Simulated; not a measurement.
**Why doesn't this Ni calculation finish?**

The cell (1 atom) is Ni as an experimental structure (space group Fm-3m). Source: COD entry 2102278; it may be a high-temperature, high-pressure or metastable form.

Method: DFT, PBE, PAW, plane waves, scalar-relativistic.

```yaml
crystal:
  lattice:
    - [0.0, 1.7638, 1.7638]
    - [1.7638, 0.0, 1.7638]
    - [1.7638, 1.7638, 0.0]
  atoms:
    - { symbol: Ni, position: [0.0, 0.0, 0.0], spin: 2.0 }
magnetization:
  spin_polarized: true
hamiltonian:
  xc: pbe
  pseudopotentials: { kind: paw }
basis:
  ecutwfc: 420
kpoints:
  mp_grid: { grid: [14, 14, 14] }
scf:
  occupations: { method: fermi_dirac, width: 0.0005 }
  lower_state_search: "off"
  algorithm: density_mixing
  max_iter: 50
  mixing: {}
output:
  forces: true
  stress: true
```

The starting density is a sum of atomic densities.

A small moment in a metal is sensitive to the mesh and the smearing. With one magnetic atom in the cell its copies can only be parallel; orders in a larger cell may lie lower. Only one magnetic start was run, with no search, so the state need not be the lowest.

The run was started with:
```sh
dft run input.yaml --threads 2 --pin off --max-ram 5120MiB --backend cpu --events-out ev --progress --plain --runs-dir out
```

Time: 3.4 s on 2 threads of Arm Neoverse V2, with other jobs on the host, peak memory 0.23 GiB.

```
SCF iter   1: F=—  HF=-5839.443053 eV  |F-HF|=—  |Δ(HF+E_count)|=         —  Δρ=1.23e-1 (↑1.13e-1 ↓1.23e-1)  dr2=9.25e-3  dr2_m=1.40e0  M=0.961 μB ∫|m|=1.058 μB  β_m=0.30  ethr=5.28e-5  ⟨swp⟩=1.4  Hψ=19249  notcnv=0
Mixer restart at iter 1: flushing history
preconditioner: auto → none  [insulator: Δε(μ)=0.002 eV  Ē_g=16.773 eV  σ=0.001 eV  W_gap=0.72  n_scr=0 (ndim 8)  ℏωp=35.4 eV  f_vac=0.000  D(μ)=4.88/eV (n_scr^D=136)  ε∞_Penn≈5.5]
spin-set hold released at iteration 1 (the charge has settled, or the pull on large starting moments outlasts its swing): the magnetisation degrees of freedom join the quasi-Newton model from the next iteration; the mixer history was flushed
SCF iter   2: F=—  HF=-5839.552751 eV  |F-HF|=—  |Δ(HF+E_count)|=   1.10e-1  Δρ=1.03e-1 (↑9.21e-2 ↓1.03e-1)  dr2=8.57e-3  dr2_m=9.56e-1  M=0.856 μB ∫|m|=0.974 μB  β_m=0.45  ethr=5.14e-5  ⟨swp⟩=2.5  Hψ=4638  notcnv=0
SCF iter   3: F=—  HF=-5839.724064 eV  |F-HF|=—  |Δ(HF+E_count)|=   1.71e-1  Δρ=1.84e-2 (↑1.84e-2 ↓9.12e-3)  dr2=4.34e-2  dr2_m=2.79e-3  M=0.716 μB ∫|m|=0.832 μB  β_m=0.48  ethr=4.76e-5  ⟨swp⟩=3.0  Hψ=6761  notcnv=0
SCF iter   4: F=—  HF=-5839.715573 eV  |F-HF|=—  |Δ(HF+E_count)|=   8.49e-3  Δρ=7.66e-3 (↑4.14e-3 ↓7.66e-3)  dr2=6.88e-3  dr2_m=1.24e-3  M=0.585 μB ∫|m|=0.711 μB  β_m=0.44  ethr=4.76e-5  ⟨swp⟩=2.8  Hψ=6573  notcnv=0  defer=42
SCF iter   5: F=—  HF=-5839.715487 eV  |F-HF|=—  |Δ(HF+E_count)|=   8.61e-5  Δρ=2.78e-3 (↑1.72e-3 ↓2.78e-3)  dr2=3.48e-4  dr2_m=4.19e-4  M=0.616 μB ∫|m|=0.732 μB  β_m=0.72  ethr=3.82e-5  ⟨swp⟩=2.2  Hψ=4637  notcnv=0  defer=78
SCF iter   6: F=—  HF=-5839.716172 eV  |F-HF|=—  |Δ(HF+E_count)|=   6.85e-4  Δρ=1.38e-3 (↑6.64e-4 ↓1.38e-3)  dr2=5.35e-5  dr2_m=9.35e-5  M=0.636 μB ∫|m|=0.738 μB  β_m=0.76  ethr=1.93e-6  ⟨swp⟩=2.5  Hψ=4550  notcnv=0  defer=97
SCF iter   7: F=—  HF=-5839.716235 eV  |F-HF|=—  |Δ(HF+E_count)|=   6.28e-5  Δρ=2.15e-3 (↑1.79e-3 ↓2.15e-3)  dr2=9.21e-6  dr2_m=3.89e-4  M=0.650 μB ∫|m|=0.749 μB  β_m=0.76  ethr=2.97e-7  ⟨swp⟩=2.6  Hψ=4649  notcnv=0  defer=97
[... 33 iterations left out ...]
SCF iter  41: F=—  HF=-5839.716303 eV  |F-HF|=—  |Δ(HF+E_count)|=   2.17e-5  Δρ=2.15e-3 (↑1.80e-3 ↓2.15e-3)  dr2=1.06e-5  dr2_m=3.92e-4  M=0.664 μB ∫|m|=0.761 μB  β_m=0.01  ethr=4.61e-9  ⟨swp⟩=2.2  Hψ=4968  notcnv=0  defer=97  recentre
SCF iter  42: F=—  HF=-5839.716287 eV  |F-HF|=—  |Δ(HF+E_count)|=   1.66e-5  Δρ=1.38e-3 (↑1.15e-3 ↓1.38e-3)  dr2=4.38e-6  dr2_m=1.61e-4  M=0.656 μB ∫|m|=0.755 μB  β_m=0.01  ethr=4.61e-9  ⟨swp⟩=2.0  Hψ=4376  notcnv=0  defer=97
SCF iter  43: F=-5839.716342 eV  HF=-5839.716309 eV  |F-HF|=3.30e-5  |Δ(HF+E_count)|=   2.24e-5  Δρ=2.03e-3 (↑1.69e-3 ↓2.03e-3)  dr2=9.27e-6  dr2_m=3.48e-4  M=0.664 μB ∫|m|=0.762 μB  β_m=0.01  ethr=4.61e-9  ⟨swp⟩=2.3  Hψ=4666  notcnv=0  defer=97
SCF iter  44: F=-5839.716342 eV  HF=-5839.716309 eV  |F-HF|=3.31e-5  |Δ(HF+E_count)|=   8.52e-8  Δρ=2.03e-3 (↑1.69e-3 ↓2.03e-3)  dr2=9.16e-6  dr2_m=3.47e-4  M=0.664 μB ∫|m|=0.762 μB  β_m=0.03  ethr=4.61e-9  ⟨swp⟩=1.0  Hψ=2815  notcnv=0  defer=97
SCF iter  45: F=-5839.716342 eV  HF=-5839.716309 eV  |F-HF|=3.31e-5  |Δ(HF+E_count)|=   1.06e-9  Δρ=2.03e-3 (↑1.69e-3 ↓2.03e-3)  dr2=9.08e-6  dr2_m=3.47e-4  M=0.664 μB ∫|m|=0.762 μB  β_m=0.04  ethr=4.61e-9  ⟨swp⟩=1.0  Hψ=2815  notcnv=0  defer=97
SCF iter  46: F=-5839.716343 eV  HF=-5839.716315 eV  |F-HF|=2.89e-5  |Δ(HF+E_count)|=   5.64e-6  Δρ=1.89e-3 (↑1.58e-3 ↓1.89e-3)  dr2=7.90e-6  dr2_m=3.02e-4  M=0.664 μB ∫|m|=0.762 μB  β_m=0.16  ethr=4.61e-9  ⟨swp⟩=1.5  Hψ=3079  notcnv=0  defer=97
SCF iter  47: F=-5839.716346 eV  HF=-5839.716325 eV  |F-HF|=2.09e-5  |Δ(HF+E_count)|=   1.02e-5  Δρ=1.61e-3 (↑1.34e-3 ↓1.61e-3)  dr2=5.62e-6  dr2_m=2.19e-4  M=0.664 μB ∫|m|=0.762 μB  β_m=0.22  ethr=4.61e-9  ⟨swp⟩=1.9  Hψ=3858  notcnv=0  defer=97
SCF iter  48: F=-5839.716349 eV  HF=-5839.716340 eV  |F-HF|=8.95e-6  |Δ(HF+E_count)|=   1.54e-5  Δρ=1.05e-3 (↑8.78e-4 ↓1.05e-3)  dr2=2.34e-6  dr2_m=9.36e-5  M=0.664 μB ∫|m|=0.763 μB  β_m=0.61  ethr=4.61e-9  ⟨swp⟩=1.2  Hψ=8507  notcnv=0
SCF iter  49: F=-5839.716351 eV  HF=-5839.716347 eV  |F-HF|=3.65e-6  |Δ(HF+E_count)|=   6.90e-6  Δρ=6.63e-4 (↑5.56e-4 ↓6.63e-4)  dr2=8.68e-7  dr2_m=3.73e-5  M=0.664 μB ∫|m|=0.763 μB  β_m=0.81  ethr=4.61e-9  ⟨swp⟩=1.0  Hψ=8085  notcnv=0
SCF iter  50: F=-5839.716351 eV  HF=-5839.716349 eV  |F-HF|=2.14e-6  |Δ(HF+E_count)|=   1.92e-6  Δρ=5.06e-4 (↑4.26e-4 ↓5.06e-4)  dr2=4.96e-7  dr2_m=2.18e-5  M=0.664 μB ∫|m|=0.763 μB  β_m=0.49  ethr=4.61e-9  ⟨swp⟩=1.0  Hψ=6978  notcnv=0
did not converge after 50 iterations: magnetization_residual = 2.18e-5 (threshold 1.00e-7), under the density mixer `msr1`, which `scf.mixing.algorithm: auto` chose by the deck's other keys (type `scf.mixing.algorithm: msr1` to keep it) [...]
```

**Question.** Diagnose the failure and say what to change.

**Answer.** The residual is still falling at the end, but too slowly: by 4.8 decades in 50 iterations (from 1.4e+00 to 2.2e-05 eV); the run has run out of iterations. The test that isn't met at the end is that of the magnetisation (residual 2.18e-5 eV). The setting at fault is “Fermi–Dirac width 0.0005 eV, no switch to direct minimisation”: with the default settings (MSR1 mixing, preconditioner none) the same cell converges in 10 iterations, spin-polarised, site moments Ni1 0.65 μB, total 0.62 μB per cell, no gap on the k-mesh. Changes that cure it: Fermi–Dirac smearing of 0.1 eV (10 iterations); iteration limit raised to 200 (68 iterations, free energy shifted by +30.5 meV/atom, zero-width estimate shifted by +2.3 meV/atom, moments Ni1 0.72 μB against Ni1 0.65).
